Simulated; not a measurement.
# SiO$_{2}$: a faulty run and its cure

The input below was meant for crystalline SiO$_{2}$, with r2SCAN, plane waves and PAW. Its settings were carried over from an input for a code that works in rydberg.

```yaml
crystal:
  lattice:
    - [-2.37405, 2.37405, 3.744]
    - [2.37405, -2.37405, 3.744]
    - [2.37405, 2.37405, -3.744]
  atoms:
    - { symbol: Si, position: [0.0, 0.0, 0.0] }
    - { symbol: Si, position: [0.75, 0.25, 0.5] }
    - { symbol: O, position: [0.99838, 0.625, 0.87338] }
    - { symbol: O, position: [0.375, 0.24838, 0.37338] }
    - { symbol: O, position: [0.75162, 0.125, 0.12662] }
    - { symbol: O, position: [0.875, 0.00162, 0.62662] }
basis:
  ecutwfc: 30
kpoints:
  mp_grid: { grid: [8, 8, 8] }
hamiltonian:
  xc: r2scan
scf:
  occupations: { method: gaussian, width: 0.02 }
  max_iter: 63
output:
  forces: true
  stress: true
  eigenvalues: true
```

Command:

```bash
dft run input.yaml --threads 1 --pin off --max-ram 2560MiB --backend cpu --events-out ev --progress --plain --runs-dir out
```

Output, shortened (HF is the Harris–Foulkes energy, dr2 the density residual in eV):

```text
Pseudopotential: Si, paw, valence charge 4, recommended cutoff 500 eV (meta_gga)
Pseudopotential: O, paw, valence charge 6, recommended cutoff 500 eV (meta_gga)
Crystal: 6 atoms, lattice volume = 84.406 Å³
Basis set: ecut = 30 eV, 27 PW (Γ), exchange–correlation on 36×36×36 points (64 copies of the dense FFT grid, shifted against one another)
Bands: 22, of which v1, the nominal top of the filled ones, is band 16 counted from 1 (15 counted from 0)
Symmetry: 8 space group operations
Space group: I-42d (ITA 122), of the structure as read, at distance tolerance 4.4e-5 Å
k-points: 59 of 512 (time reversal used)
PAW frozen core: Si, regenerated for the run's functional (the file was generated under x = pbe(κ = 0.804, μ = 0.2195), c = pbe(β = 0.0667))
PAW frozen core: O, regenerated for the run's functional (the file was generated under x = pbe(κ = 0.804, μ = 0.2195), c = pbe(β = 0.0667))
Initial density: superposition of atomic densities, corrected by the library's trained network
SCF iter   1: HF=-3220.665091 eV  Δρ=7.72e-1  dr2=5.21e2  dr2_τ=2.59e1
SCF iter   2: HF=-2855.766724 eV  Δρ=5.64e-2  dr2=3.63e0  dr2_τ=8.81e-2
SCF iter   3: HF=-2854.453155 eV  Δρ=1.20e-2  dr2=1.77e-1  dr2_τ=6.79e-2
automatic band count: iteration 3 solves 21 bands in place of 22: the levels show a gap, and the empty bands left out lie too high to hold charge; the band table lists the bands solved (type scf.n_extra_bands for more)
SCF iter   4: HF=-2854.565377 eV  Δρ=1.24e-3  dr2=2.98e-3  dr2_τ=3.98e-5
automatic band count: iteration 4 solves 22 bands in place of 21: the levels no longer show a gap clear of their residuals, so the SCF keeps every band
SCF iter   5: HF=-2854.563907 eV  Δρ=1.33e-4  dr2=3.33e-5  dr2_τ=2.05e-7
SCF iter   6: HF=-2854.563888 eV  Δρ=1.95e-5  dr2=9.81e-7  dr2_τ=3.35e-9
SCF iter   7: F=-2854.563887 eV  HF=-2854.563887 eV  Δρ=2.51e-6  dr2=1.71e-8  dr2_τ=2.70e-11
SCF 1 converged in 7 iterations: F = -2854.563887 eV  dr2 = 1.71e-8
SCF converged after 7 iterations
Free energy (F): -2854.563887 eV
E sigma→0 (E₀):  -2854.563785 eV
Entropy (-TS):   -0.000205 eV (-0.034 meV/atom)
Fermi energy:    16.932519 eV
--- Forces (eV/Å), atoms counted from 1 ---
  atom   1  Si     0.00000000    -0.00000000     0.00000000
  atom   2  Si     0.00000000     0.00000000     0.00000000
  atom   3  O     -0.00000000    49.39349835     0.00000000
  atom   4  O     49.39349835     0.00000000    -0.00000000
  atom   5  O      0.00000000   -49.39349835    -0.00000000
  atom   6  O    -49.39349835    -0.00000000     0.00000000
--- Stress (GPa, compression-positive) ---
     -250.212940      -0.000000       0.000000
        0.000000    -250.212940       0.000000
       -0.000000       0.000000    -243.072839
  P = ⅓ Tr σ = -247.8329 GPa (-2478.329 kbar)
```

Question: The run converged, but its numbers aren't those of the intended crystal and state. Why?

Answer: The fault is a cutoff meant in rydberg typed as eV. A bare number is read in eV; 1 Ry is 13.606 eV. The cure is a cutoff in eV, here the recommended one.

The change to the input (which also takes the iteration limit of the reference run):

```diff
 basis:
-  ecutwfc: 30
+  ecutwfc: 500
 scf:
-  max_iter: 63
```

With the mended input the run converges and gives a pressure of -1.32 GPa, a largest force of 0.193 eV/Å, a gap on the mesh of 6.70 eV. The faulty run's energy lay 118 eV per atom higher.

The mended run took 13 s on 1 thread of Intel(R) Xeon(R) 6975P-C (Granite Rapids), with other jobs on the host, peak memory 0.6 GiB.

This form isn't the usual stable structure of the compound.